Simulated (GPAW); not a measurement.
# Cu (Fm-3m) in GPAW: a series of runs, part 2 of 2

GPAW 26.7.0. Earlier steps stand in the parts before.

### 4 Optical spectrum, PBE

This run uses another cell than the first one, of 12.52 Å³/atom, 1.039 times its volume.

run.py

```python
from ase import Atoms
from ase.dft.bandgap import bandgap
from ase.io import write
from gpaw import GPAW, PW
from gpaw.response.df import DielectricFunction

atoms = Atoms(['Cu'],
              cell=[[0.0, 1.8429501765, 1.8429501765],
                    [1.8429501765, 0.0, 1.8429501765],
                    [1.8429501765, 1.8429501765, 0.0]],
              scaled_positions=[[0.0, 0.0, 0.0]],
              pbc=True)

calc = GPAW(mode=PW(400),
            xc='PBE',
            kpts={'size': (10, 10, 10), 'gamma': True},
            occupations={'name': 'fermi-dirac', 'width': 0.05},
            nbands=14,
            convergence={'density': 1e-06},
            maxiter=150,
            txt='gpaw.txt')
atoms.calc = calc
energy = atoms.get_potential_energy()
calc.write('gs.gpw')
write('result.traj', atoms)
print(f'Energy: {energy:.6f} eV')
print('Fermi level:', round(calc.get_fermi_level(), 4), 'eV')
print(f'Gap: {bandgap(calc)[0]:.4f} eV, direct: {bandgap(calc, direct=True)[0]:.4f} eV')

dense = calc.fixed_density(kpts={'size': (32, 32, 32), 'gamma': True},
                           nbands=22, convergence={'bands': 16, 'eigenstates': 1e-7},
                           update_fermi_level=True, txt='dense.txt')
dense.write('dense.gpw', mode='all')

df = DielectricFunction('dense.gpw', frequencies={'type': 'nonlinear', 'domega0': 0.05, 'omega2': 10},
                        eta=0.1, ecut=50, nbands=16, rate='eta', txt='df.txt')
for direction in ['x']:
    df.get_dielectric_function(xc='RPA', direction=direction, filename=f'df_{direction}.csv')
```

Potentials or basis: GPAW PAW data sets (gpaw-data 1.2.1), pw.

Launch:

```sh
$ OMP_NUM_THREADS=1 python run.py
```

gpaw.txt:

```text
__  _  _
 | _ |_)|_||  |
 |__||  | ||/\| - 26.7.0

Input parameters:
  mode=PW(ecut=400.0),
  convergence={'density': 1e-06},
  kpts=MonkhorstPack(size=(10, 10, 10), gamma=True),
  maxiter=150,
  nbands=14,
  occupations=Occupations(name='fermi-dirac', width=0.05),
  xc=XC(name='PBE')

Diagonalizing LCAO Hamiltonian
Converting LCAO to pw mode

       Cu

Atoms  # Å, Bohr magnetons
|   | symbol |        x |        y |        z |    initial magnetic moments |
|---|--------|----------|----------|----------|-----------------------------|
| 0 |     Cu | 0.000000 | 0.000000 | 0.000000 | ( 0.0000,  0.0000,  0.0000) |

Unit cell  # Å
| periodic |        x |        y |        z |  lengths |    angles |
|----------|----------|----------|----------|----------|-----------|
|      yes | 0.000000 | 1.842950 | 1.842950 | 2.606325 | 60.000000 |
|      yes | 1.842950 | 0.000000 | 1.842950 | 2.606325 | 60.000000 |
|      yes | 1.842950 | 1.842950 | 0.000000 | 2.606325 | 60.000000 |

Number of symmetries: 48
Symmetry operations  # r_c * U_cc + t_c -> r_c
|    | kind |            matrix            |
|----|------|------------------------------|
|  0 |  σ   |  1, 0, 0,  1, 0,-1,  1,-1, 0 |
|  1 |  C2  |  1, 0, 0,  1,-1, 0,  1, 0,-1 |
|  2 |  E   |  1, 0, 0,  0, 1, 0,  0, 0, 1 |
|  3 |  σ   |  1, 0, 0,  0, 0, 1,  0, 1, 0 |
|  4 |  C4  |  1, 0,-1,  1, 0, 0,  1,-1, 0 |
|  5 |  S6  |  1, 0,-1,  1,-1, 0,  1, 0, 0 |
|  6 |  σ   |  1, 0,-1,  0, 1,-1,  0, 0,-1 |
|  7 |  C3  |  1, 0,-1,  0, 0,-1,  0, 1,-1 |
|  8 |  S6  |  1,-1, 0,  1, 0, 0,  1, 0,-1 |
|  9 |  C4  |  1,-1, 0,  1, 0,-1,  1, 0, 0 |
| 10 |  C3  |  1,-1, 0,  0,-1, 1,  0,-1, 0 |
| 11 |  σ   |  1,-1, 0,  0,-1, 0,  0,-1, 1 |
| 12 |  σ   |  0, 1, 0,  1, 0, 0,  0, 0, 1 |
| 13 |  C4  |  0, 1, 0,  0, 1,-1, -1, 1, 0 |
| 14 |  C3  |  0, 1, 0,  0, 0, 1,  1, 0, 0 |
| 15 |  S6  |  0, 1, 0, -1, 1, 0,  0, 1,-1 |
| 16 |  C2  |  0, 1,-1,  1, 0,-1,  0, 0,-1 |
| 17 |  σ   |  0, 1,-1,  0, 1, 0, -1, 1, 0 |
| 18 |  S4  |  0, 1,-1,  0, 0,-1,  1, 0,-1 |
| 19 |  C4  |  0, 1,-1, -1, 1, 0,  0, 1, 0 |
| 20 |  C3  |  0, 0, 1,  1, 0, 0,  0, 1, 0 |
| 21 |  σ   |  0, 0, 1,  0, 1, 0,  1, 0, 0 |
| 22 |  S6  |  0, 0, 1,  0,-1, 1, -1, 0, 1 |
| 23 |  C4  |  0, 0, 1, -1, 0, 1,  0,-1, 1 |
| 24 |  S4  |  0, 0,-1,  1, 0,-1,  0, 1,-1 |
| 25 |  C3  |  0, 0,-1,  0, 1,-1,  1, 0,-1 |
| 26 |  C2  |  0, 0,-1,  0,-1, 0, -1, 0, 0 |
| 27 |  S6  |  0, 0,-1, -1, 0, 0,  0,-1, 0 |
| 28 |  S4  |  0,-1, 1,  1,-1, 0,  0,-1, 0 |
| 29 |  C4  |  0,-1, 1,  0, 0, 1, -1, 0, 1 |
| 30 |  C2  |  0,-1, 1,  0,-1, 0,  1,-1, 0 |
| 31 |  σ   |  0,-1, 1, -1, 0, 1,  0, 0, 1 |
| 32 |  C3  |  0,-1, 0,  1,-1, 0,  0,-1, 1 |
| 33 |  S6  |  0,-1, 0,  0, 0,-1, -1, 0, 0 |
| 34 |  S4  |  0,-1, 0,  0,-1, 1,  1,-1, 0 |
| 35 |  C2  |  0,-1, 0, -1, 0, 0,  0, 0,-1 |
| 36 |  C2  | -1, 1, 0,  0, 1, 0,  0, 1,-1 |
| 37 |  S6  | -1, 1, 0,  0, 1,-1,  0, 1, 0 |
| 38 |  S4  | -1, 1, 0, -1, 0, 1, -1, 0, 0 |
| 39 |  C3  | -1, 1, 0, -1, 0, 0, -1, 0, 1 |
| 40 |  S6  | -1, 0, 1,  0, 0, 1,  0,-1, 1 |
| 41 |  C2  | -1, 0, 1,  0,-1, 1,  0, 0, 1 |
| 42 |  C3  | -1, 0, 1, -1, 1, 0, -1, 0, 0 |
| 43 |  S4  | -1, 0, 1, -1, 0, 0, -1, 1, 0 |
| 44 |  C2  | -1, 0, 0,  0, 0,-1,  0,-1, 0 |
| 45 |  i   | -1, 0, 0,  0,-1, 0,  0, 0,-1 |
| 46 |  σ   | -1, 0, 0, -1, 1, 0, -1, 0, 1 |
| 47 |  C2  | -1, 0, 0, -1, 0, 1, -1, 1, 0 |

BZ-sampling:
  Number of BZ points: 1000
  Number of IBZ points: 47

  Monkhorst-Pack size: [10, 10, 10]
  Monkhorst-Pack shift: [0.05, 0.05, 0.05]

K-points  # in reciprocal-cell coordinates
|     |                                coordinates |     weight |
|-----|--------------------------------------------|------------|
|   0 | (  0.00000000,   0.00000000,   0.00000000) | 0.00100000 |
|   1 | (  0.10000000,   0.10000000,   0.00000000) | 0.00600000 |
|   2 | (  0.10000000,   0.10000000,   0.10000000) | 0.00800000 |
|   3 | (  0.20000000,   0.10000000,   0.10000000) | 0.01200000 |
|   4 | (  0.20000000,   0.20000000,   0.00000000) | 0.00600000 |
|   5 | (  0.20000000,   0.20000000,   0.10000000) | 0.02400000 |
|   6 | (  0.20000000,   0.20000000,   0.20000000) | 0.00800000 |
|   7 | (  0.30000000,   0.20000000,   0.10000000) | 0.02400000 |
|   8 | (  0.30000000,   0.20000000,   0.20000000) | 0.02400000 |
|   9 | (  0.30000000,   0.30000000,   0.00000000) | 0.00600000 |
| ... |                                            |            |
|  46 | (  0.50000000,   0.50000000,   0.50000000) | 0.00400000 |

Plane wave coefficients: 259
Cutoff: 400.0 eV

Spin-components: 1 (collinear spins)
Bands:           14
Projectors:      6
Spin-degeneracy: 2
Datatype:        complex128

Parallelization:
  kpt:    1
  domain: 1
  band:   1

Density:
  Valence electrons: 11.0
  Components: 1
  Grid points: [14 14 14]
  Charge: 0.0  # |e|

Potential:
  Grid points: [14 14 14]

species:
  Cu:
    name:    Copper
    Z:       29.0
    valence: 11
    core:    18
    charge:  0.0  # [|e|]
    compensation charges:
      type: gauss
      rc: 0.33  # [Å]
      lmax: 2
    cutoffs:
      filter: 2.06  # [Å]
      core: 2.43  # [Å]
    projectors
    | kind |    occ | energy [eV] | rcut [Å] |
    |------|--------|-------------|----------|
    |   4s |  1.000 |      -4.609 |    1.164 |
    |   4p |  0.000 |      -0.698 |    1.164 |
    |   3d | 10.000 |      -5.039 |    1.058 |
    |    s |        |      22.603 |    1.164 |
    |    p |        |      26.513 |    1.164 |
    |    d |        |      22.172 |    1.058 |

    Using partial waves for Cu as LCAO basis

Reference energy: -45021.451841  # eV

eigensolver:
  PPCG
  Converge bands: occupied
  niter=2

density mixing:
  MSR1-Mixer
  Pratt-step length: 0.05
  Maximum mixing coefficient: 0.75
  Old densities: 10
  SVD Regularization: 0.005
  Good broyden scale: 1.0
  Trust region scale: 1.0
  Backstep threshold: 4.0
  History deletion threshold: 6.0
  Fourier metric: weight=20.0, sigma=0.015

occupation numbers:
  Fermi-Dirac:
    width: 0.0500  # eV

poisson solver:
  ecut: 3200.0  # eV

xc functional:
  name: PBE with 2 nearest neighbor stencil

convergence criteria:
- Maximum integral of absolute [dens]ity change: 1e-06 electrons / valence electron
- Maximum [total energy] change in last 3 cyles: 0.0005 eV / valence electron
- Maximum integral of absolute [eigenst]ate change: 4e-08 eV^2 / valence electron
maximum number of iterations: 150

SCF iterations
|iter     | |      energy | eigst |  dens |
|---------|-|-------------|-------|-------|
|iter:   1| |   -4.456898 | -0.59 |       |
|iter:   2| |   -4.084098 | -3.14 | -0.89 |
|iter:   3| |   -3.539809 | -2.18 | -0.99 |
|iter:   4| |   -3.531467 | -4.60 | -1.79 |
|iter:   5| |   -3.524978 | -3.92 | -1.94 |
|iter:   6| |   -3.524985 | -7.03 | -3.54 |
|iter:   7| |   -3.524983c| -6.86 | -3.74 |
|iter:   8| |   -3.524983c| -7.95c| -4.85 |
|iter:   9| |   -3.524982c| -8.67c| -5.33 |
|iter:  10| |   -3.524982c| -9.86c| -6.03c|

Converged in 10 steps
Energy contributions relative to reference atoms: (reference = -45021.451841)

Energy contributions:
  Kinetic:         -14.533621
  Coulomb:          11.350545
  Zero:              0.245949
  External:          0.000000
  Xc:               -0.585737
  Entropy:          -0.004236
  Spinorbit:         0.000000
  ----------------------------
  Free energy:      -3.527101
  Extrapolated:     -3.524982

dipole moment: (-8.023616, -8.023616, -8.023616)  # |e|*Ang

Fermi level: 7.236
Eigenvalues  # (at kpt = [0.000, 0.000, 0.000])
| band index |      eig [eV] | occ [0-2] |
|------------|---------------|-----------|
|          0 |        -1.622 |     2.000 |
|          1 |         4.475 |     2.000 |
|          2 |         4.475 |     2.000 |
|          3 |         4.475 |     2.000 |
|          4 |         5.227 |     2.000 |
|          5 |         5.227 |     2.000 |
|          6 |        29.804 |     0.000 |
|          7 |        31.766 |     0.000 |
|          8 |        31.766 |     0.000 |
|          9 |        31.766 |     0.000 |
|         10 |        34.030 |     0.000 |
|         11 |        34.030 |     0.000 |
|         12 |        34.030 |     0.000 |
|         13 |        37.831 |     0.000 |

No gap
No difference between direct/indirect transitions
# Writing to gs.gpw (mode='')
```

Hardware: 1 thread of Arm Neoverse V2, shared host.

What came out:

```yaml
Free_energy: -3.5271 eV
Band_gap_on_the_k_mesh: none (metal or under the smearing width)
```

Dielectric function (mean over the directions given):
| energy (eV) | real part | imaginary part |
| --- | --- | --- |
| 0.67 | -142.27 | 46.25 |
| 1.26 | -34.22 | 7.68 |
| 1.89 | -10.49 | 8.74 |
| 2.54 | -5.12 | 7.14 |
| 3.17 | -2.84 | 6.85 |
| 3.76 | -1.42 | 6.78 |
| 4.44 | -1.85 | 7.98 |
| 5.01 | -2.95 | 5.34 |
| 5.68 | -2.00 | 3.60 |
| 6.31 | -1.63 | 3.00 |
| 6.87 | -1.36 | 2.93 |
| 7.55 | -1.09 | 2.56 |
| 8.16 | -0.87 | 2.17 |
| 8.80 | -0.73 | 1.84 |
| 9.47 | -0.38 | 1.67 |
| 10.16 | -0.17 | 1.44 |
| 10.78 | -0.06 | 1.47 |
| 11.41 | 0.19 | 1.48 |
| 12.08 | 0.08 | 1.41 |
| 12.65 | 0.08 | 1.38 |
| 13.36 | 0.10 | 1.27 |
| 13.97 | 0.09 | 1.29 |
| 14.61 | 0.05 | 1.22 |
| 15.26 | -0.02 | 1.06 |
| 15.94 | 0.06 | 0.97 |
| 16.64 | 0.10 | 0.81 |
| 17.36 | 0.10 | 0.73 |
| 18.12 | 0.18 | 0.64 |
| 18.90 | 0.25 | 0.53 |
| 19.87 | 0.35 | 0.46 |

Caveat: the intraband term hangs on this k mesh; the long-wavelength limit can be off by several per cent where d states take part; independent-particle spectra lack excitons.

### 5 The runs side by side

| cell | gap on the mesh (eV) |
| --- | --- |
| Fm-3m, 12.05 Å³/atom | none |
| Fm-3m, 12.28 Å³/atom | none |
| Fm-3m, 12.52 Å³/atom | none |

Alike in all rows: task optical spectrum; level PBE; potentials or basis GPAW PAW data sets (gpaw-data 1.2.1), pw; no spin polarisation; k mesh 10 × 10 × 10; cutoff (eV) 400; smearing fermi-dirac 0.05 eV.

Every run on the cell as given and a fine mesh finds a metal.

Caveats: the intraband term hangs on this k mesh; the long-wavelength limit can be off by several per cent where d states take part; independent-particle spectra lack excitons.

Total energies depend on the potentials used, so only differences within one code and one set of settings carry meaning.
